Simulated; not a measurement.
All cells below were computed with PBE (plane-wave PAW, no spin polarisation, atoms fixed as given).

Question: Rank them by pressure, from most stretched to most compressed.
A.
ScAs (420 eV, 8×8×8 mesh on the cell that ran, as a rule the primitive one, gaussian 0.0127 eV)
Space group Fm-3m (No. 225). a = 5.570 Å, b = 5.570 Å, c = 5.570 Å, α = 90.00°, β = 90.00°, γ = 90.00°
```json
{"atom": "As", "site": "4b", "symmetry": "m-3m", "x": "0.5000", "y": "0.0000", "z": "0.0000"}
{"atom": "Sc", "site": "4a", "symmetry": "m-3m", "x": "0.0000", "y": "0.0000", "z": "0.0000"}
```
B.
LuAs (420 eV, 10×10×10 mesh on the cell that ran, as a rule the primitive one, fermi-dirac 0.1 eV)
```cif
data_structure
_symmetry_space_group_name_H-M 'Fm-3m'
_symmetry_Int_Tables_number 225
_cell_length_a 5.6230
_cell_length_b 5.6230
_cell_length_c 5.6230
_cell_angle_alpha 90.000
_cell_angle_beta 90.000
_cell_angle_gamma 90.000
_cell_volume 177.79
loop_
_atom_site_label
_atom_site_type_symbol
_atom_site_symmetry_multiplicity
_atom_site_Wyckoff_symbol
_atom_site_fract_x
_atom_site_fract_y
_atom_site_fract_z
_atom_site_occupancy
Lu1 Lu 4 a 0.00000 0.00000 0.00000 1
As1 As 4 b 0.50000 0.00000 0.00000 1
```
C.
Pb2Au (420 eV, 8×8×8 mesh on the cell that ran, as a rule the primitive one, fermi-dirac 0.1 eV)
```cif
data_structure
_symmetry_space_group_name_H-M 'I4/mcm'
_symmetry_Int_Tables_number 140
_cell_length_a 7.2781
_cell_length_b 7.2781
_cell_length_c 5.6194
_cell_angle_alpha 90.000
_cell_angle_beta 90.000
_cell_angle_gamma 90.000
_cell_volume 297.67
loop_
_atom_site_label
_atom_site_type_symbol
_atom_site_symmetry_multiplicity
_atom_site_Wyckoff_symbol
_atom_site_fract_x
_atom_site_fract_y
_atom_site_fract_z
_atom_site_occupancy
Au1 Au 4 a 0.00000 0.00000 0.25000 1
Pb1 Pb 8 h 0.66700 0.16700 0.50000 1
```

Answer: A (-3.6 GPa), B (3.3 GPa), C (7.0 GPa).

Origins: LuAs, a known structure type with other elements, at an estimated volume; ScAs, a known structure type with other elements, at an estimated volume; Pb2Au, a database entry at a rescaled volume.

Time and hardware: 3 timed runs behind this (inputs of 2 to 6 atoms) needed 11 to 72 s of wall time each, on one thread (processor not recorded). The program was a development build.
